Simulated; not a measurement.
The system is BaMn2P2.

```
Ba Mn P
1.0
    -2.01850    2.01850    6.53050
     2.01850   -2.01850    6.53050
     2.01850    2.01850   -6.53050
Ba Mn P
1 2 2
Direct
  0.00000 0.00000 0.00000
  0.25000 0.75000 0.50000
  0.75000 0.25000 0.50000
  0.64300 0.64300 0.00000
  0.35700 0.35700 0.00000
```

- Program: an electronic-structure code
- Task: relaxation of cell and atoms
- Functional: PBEsol
- Potentials or basis: built-in PAW
- Cutoff: 420 eV (not typed: the program's choice for these potentials)
- k mesh: 9 × 9 × 9
- Occupations: fermi-dirac, width 0.05 eV
- Spin: collinear spin, ferromagnetic start
- Starting moments: [0.0, 4.0, 4.0, 0.0, 0.0] μB

At the start: volume 21.29 Å³/atom.

Question: Where does the relaxation end?

Answer: It ends after 8 steps and the volume is 17.74 Å³/atom (-16.7 %); space group I4/mmm (No. 139, to 0.05 Å); moment 2.72 μB per cell.

The path:
```
step  energy change (eV)  largest force (eV/Å)  volume (Å³)
   1              0.0000                1.6480       106.43
   2             -0.9965                1.4227        94.30
   3             -1.0042                1.7820        85.01
   4             -1.2942                0.0140        88.24
   5             -1.3000                0.0514        88.99
   6             -1.3013                0.0151        88.70
   7             -1.3013                0.0021        88.70
   8             -1.2997                0.0019        88.70
```

Final structure:
```
Ba Mn P
1.0
    -1.87578    1.87578    6.30241
     1.87578   -1.87578    6.30241
     1.87578    1.87578   -6.30241
Ba Mn P
1 2 2
Direct
  0.00000 0.00000 0.00000
  0.25000 0.75000 0.50000
  0.75000 0.25000 0.50000
  0.65213 0.65213 0.00000
  0.34787 0.34787 0.00000
```

Caveat: the volume moved by over 15 %; the plane-wave basis is chosen anew once the cell has moved, so the energies of steps on either side of that aren't comparable; the volume moved by -17 % from the deposited cell, more than functionals usually miss; only a ferromagnetic start was run, and an antiferromagnetic order may lie lower in energy; the PAW data sets come from PBE, with cores solved anew for the run's functional, which leaves a small shift of forces and pressure.

The PBEsol cell relaxation behind this (5 atoms in its input) took 6.2 min of wall time on 2 threads of Intel Xeon at 2.5 GHz (Skylake/Cascade Lake), with a peak memory of 0.75 GiB. Launch command: `dft run input.yaml --threads 2 --pin off --max-ram 5632MiB --backend cpu --events-out ev --progress --plain --runs-dir out`. The host was shared with other jobs. The program was a development build.
